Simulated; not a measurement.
A plane-wave DFT run (scalar-relativistic PAW potentials unless the input names others): input and command.

```yaml
crystal:
  lattice:
    - [2.0606960163, 1.1897433997, 8.8631133943]
    - [-2.0606960163, 1.1897433997, 8.8631133943]
    - [0.0, -2.3794867994, 8.8631133943]
  atoms:
    - { symbol: Sr, position: [0.2479686706, 0.2479686706, 0.2479686706] }
    - { symbol: Sr, position: [0.7520313294, 0.7520313294, 0.7520313294] }
    - { symbol: B, position: [0.5, 0.5, 0.5] }
    - { symbol: Br, position: [0.0, 0.0, 0.0] }
    - { symbol: "N", position: [0.4495438872, 0.4495438872, 0.4495438872] }
    - { symbol: "N", position: [0.5504561128, 0.5504561128, 0.5504561128] }
basis:
  ecutwfc: 500
kpoints:
  mp_grid: { grid: [6, 6, 6] }
hamiltonian:
  xc: r2scan
  pseudopotentials: { kind: paw_fr }
scf:
  occupations: { method: gaussian, width: 0.02 }
output:
  forces: true
  eigenvalues: true
  stress: true
magnetization:
  noncollinear: true
  spin_orbit: true
```

```bash
dft run input.yaml --threads 1 --pin off --max-ram 2560MiB --backend cpu --events-out ev --progress --plain --runs-dir out
```

Abridged log:
```
Basis set: ecut = 500 eV, 3339 PW (Γ), FFT grids on a1−a3, a2−a3, a3, exchange–correlation on 128×128×288 points (64 copies of the dense FFT grid, shifted against one another)
Bands: 52, of which v1, the nominal top of the filled ones, is band 40 counted from 1 (39 counted from 0)
Symmetry: 12 space group operations + 12 with time reversal
k-points: 32 of 216
SCF iter   1: F=—  HF=-10830.063234 eV  |F-HF|=—  |Δ(HF+E_count)|=         —  Δρ=6.81e-2  dr2=1.10e1  dr2_τ=2.84e-1  dr2_m=0.00e0 (ungated) ethr=3.10e-3  |M|=0.00e0 ∫|m|=0.00e0 μB  |m|>n=0.0e0 m-floor=0.0e0 τ_xc=0.0e0  β_m=0.30  ⟨swp⟩=11.2  Hψ=5469  notcnv=0  defer=24
spin=Noncollinear: Resta preconditioning applied to the charge; magnetization (m_x, m_y, m_z) channels mix plain (no charge-response kernel on spin).
SCF iter   2: F=—  HF=-10827.732095 eV  |F-HF|=—  |Δ(HF+E_count)|=    2.33e0  Δρ=3.83e-2  dr2=3.57e0  dr2_τ=2.46e-2  dr2_m=0.00e0 (ungated) ethr=3.10e-3  |M|=0.00e0 ∫|m|=0.00e0 μB  |m|>n=0.0e0 m-floor=0.0e0 τ_xc=0.0e0  β_m=0.46  ⟨swp⟩=3.7  Hψ=1650  notcnv=0  defer=212
SCF iter   3: F=—  HF=-10826.848862 eV  |F-HF|=—  |Δ(HF+E_count)|=   8.83e-1  Δρ=1.48e-2  dr2=4.13e-1  dr2_τ=5.87e-3  dr2_m=0.00e0 (ungated) ethr=3.10e-3  |M|=0.00e0 ∫|m|=0.00e0 μB  |m|>n=0.0e0 m-floor=0.0e0 τ_xc=0.0e0  β_m=0.62  ⟨swp⟩=4.5  Hψ=1881  notcnv=0  defer=204
SCF iter   4: F=—  HF=-10826.775824 eV  |F-HF|=—  |Δ(HF+E_count)|=   7.30e-2  Δρ=4.12e-3  dr2=2.35e-2  dr2_τ=4.94e-4  dr2_m=0.00e0 (ungated) ethr=1.03e-3  |M|=0.00e0 ∫|m|=0.00e0 μB  |m|>n=0.0e0 m-floor=0.0e0 τ_xc=0.0e0  β_m=0.75  ⟨swp⟩=5.1  Hψ=1827  notcnv=0  defer=200
SCF iter   5: F=—  HF=-10826.781386 eV  |F-HF|=—  |Δ(HF+E_count)|=   5.56e-3  Δρ=9.02e-4  dr2=9.93e-4  dr2_τ=3.32e-5  dr2_m=0.00e0 (ungated) ethr=5.89e-5  |M|=0.00e0 ∫|m|=0.00e0 μB  |m|>n=0.0e0 m-floor=0.0e0 τ_xc=0.0e0  β_m=0.82  ⟨swp⟩=3.8  Hψ=1316  notcnv=0  defer=200
SCF iter   6: F=—  HF=-10826.782100 eV  |F-HF|=—  |Δ(HF+E_count)|=   7.14e-4  Δρ=2.05e-4  dr2=4.26e-5  dr2_τ=6.51e-7  dr2_m=0.00e0 (ungated) ethr=2.48e-6  |M|=0.00e0 ∫|m|=0.00e0 μB  |m|>n=0.0e0 m-floor=0.0e0 τ_xc=0.0e0  β_m=0.91  ⟨swp⟩=2.7  Hψ=1389  notcnv=0  defer=200
SCF iter   7: F=—  HF=-10826.782340 eV  |F-HF|=—  |Δ(HF+E_count)|=   2.41e-4  Δρ=2.62e-5  dr2=8.17e-7  dr2_τ=4.76e-8  dr2_m=0.00e0 (ungated) ethr=1.06e-7  |M|=0.00e0 ∫|m|=0.00e0 μB  |m|>n=0.0e0 m-floor=0.0e0 τ_xc=0.0e0  β_m=0.94  ⟨swp⟩=2.2  Hψ=1302  notcnv=0  defer=200
SCF iter   8: F=-10826.782341 eV  HF=-10826.782341 eV  |F-HF|=3.20e-8  |Δ(HF+E_count)|=   5.17e-7  Δρ=6.85e-6  dr2=5.83e-8  dr2_τ=8.99e-10  dr2_m=0.00e0 (ungated) ethr=2.50e-10  |M|=0.00e0 ∫|m|=0.00e0 μB  |m|>n=0.0e0 m-floor=0.0e0 τ_xc=0.0e0  ⟨swp⟩=18.9  Hψ=5995  notcnv=0
SCF 1 converged in 8 iterations: F = -10826.782341 eV  dr2 = 5.83e-8
SCF converged after 8 iterations
Magnetization: |M| = 0.0000 μB, M = (+0.0000, +0.0000, +0.0000) μB
Absolute magnetization: 0.0000 μB (∫|m|)
  site 0: m = (+0.0000, +0.0000, +0.0000) μB, |m| = 0.0000 μB  (R = 1.04 Å)
  site 1: m = (+0.0000, +0.0000, +0.0000) μB, |m| = 0.0000 μB  (R = 1.04 Å)
  site 2: m = (+0.0000, +0.0000, +0.0000) μB, |m| = 0.0000 μB  (R = 0.55 Å)
  site 3: m = (+0.0000, +0.0000, +0.0000) μB, |m| = 0.0000 μB  (R = 1.36 Å)
  site 4: m = (+0.0000, +0.0000, +0.0000) μB, |m| = 0.0000 μB  (R = 0.55 Å)
  site 5: m = (+0.0000, +0.0000, +0.0000) μB, |m| = 0.0000 μB  (R = 0.55 Å)
Free energy (F): -10826.782341 eV
Harris-Foulkes:  -10826.782341 eV  (|F-HF|=3.20e-8)
Internal energy: -10826.782341 eV  (E = F + TS)
E sigma→0 (E₀):  -10826.782341 eV
Fermi energy:    6.554642 eV
--- Forces (eV/Å), atoms counted from 1 ---
  atom   1  Sr     0.00000000     0.00000000    -0.00005742
  atom   2  Sr     0.00000000     0.00000000     0.00005742
  atom   3  B      0.00000000     0.00000000     0.00000000
  atom   4  Br     0.00000000     0.00000000     0.00000000
  atom   5  N      0.00000000     0.00000000    -0.00036719
  atom   6  N      0.00000000     0.00000000     0.00036719
--- Stress (GPa, compression-positive) ---
       -0.002186       0.000000       0.000000
        0.000000      -0.002186       0.000000
        0.000000       0.000000       0.003841
  P = ⅓ Tr σ = -0.0002 GPa (-0.002 kbar)
```

Apart from outputs and empty bands, the input differs from a reference run on usual settings in hamiltonian.pseudopotentials: not typed → {"kind": "paw_fr"}; magnetization: not typed → {"noncollinear": true, "spin_orbit": true}. The reference, at the same geometry, gave pressure 0.00 GPa, largest force 0.001 eV/Å, gap on the mesh 2.84 eV. This run converged in 8 SCF iterations with a total energy on another zero (with these potentials totals step by a constant when spin–orbit coupling is switched, so their difference is no spin–orbit energy), pressure 0.00 GPa, largest force 0.000 eV/Å, gap on the mesh 2.84 eV.

The run took 2.7 min on 1 thread of AMD EPYC (Zen 3), with other jobs on the host, peak memory 1.1 GiB.